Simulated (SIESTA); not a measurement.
PtS:

```
CELL_PARAMETERS angstrom
3.49446 0.00000 0.00000
0.00000 3.49446 0.00000
0.00000 0.00000 6.11629
ATOMIC_POSITIONS crystal
Pt 0.00000 0.50000 0.00000
Pt 0.50000 0.00000 0.50000
S 0.00000 0.00000 0.25000
S 0.00000 0.00000 0.75000
```

The cell comes from a database or a generator and needn't be the stable form of this composition.

Base run:

| Quantity | Value |
| --- | --- |
| Program | SIESTA 5.4.2 |
| Functional | vdW-DF-cx |
| Potentials or basis | PseudoDojo 0.4 standard (PBE files) |
| Basis | DZP (energy shift 0.003 Ry; two zetas on semicore shells) |
| Grid cutoff | 800 Ry |
| Energy shift | 0.003 Ry |
| k mesh | 8 × 8 × 5 |
| Occupations | fermi-dirac, width 0.05 eV |
| Spin | no spin polarisation |

Its results: band gap on the k mesh 0.23 eV, direct; pressure 1.0 GPa.

Problem. The run is repeated on the same cell with these changes: functional from vdW-DF-cx to BLYP. What comes out?

Solution. Band gap on the k mesh 0.28 eV, direct; pressure 12.6 GPa.

Caveats: short orbitals over semicore shells can move pressures by several GPa; the potentials were made for another functional, which shifts forces and pressure; spin-orbit coupling is left out, which moves the levels of the heavy elements; the basis of atomic orbitals isn't converged, which shifts pressures, moduli and gaps.

Wall times with 4 atoms in the input: BLYP band structure, 54 s; vdW-DF-cx band structure, 89 s. They ran on one thread of Arm Neoverse V2. Launch command of the longer: `siesta < PtS.fdf > PtS.out 2>&1`. This isn't a like-for-like benchmark. The hosts were shared with other jobs.
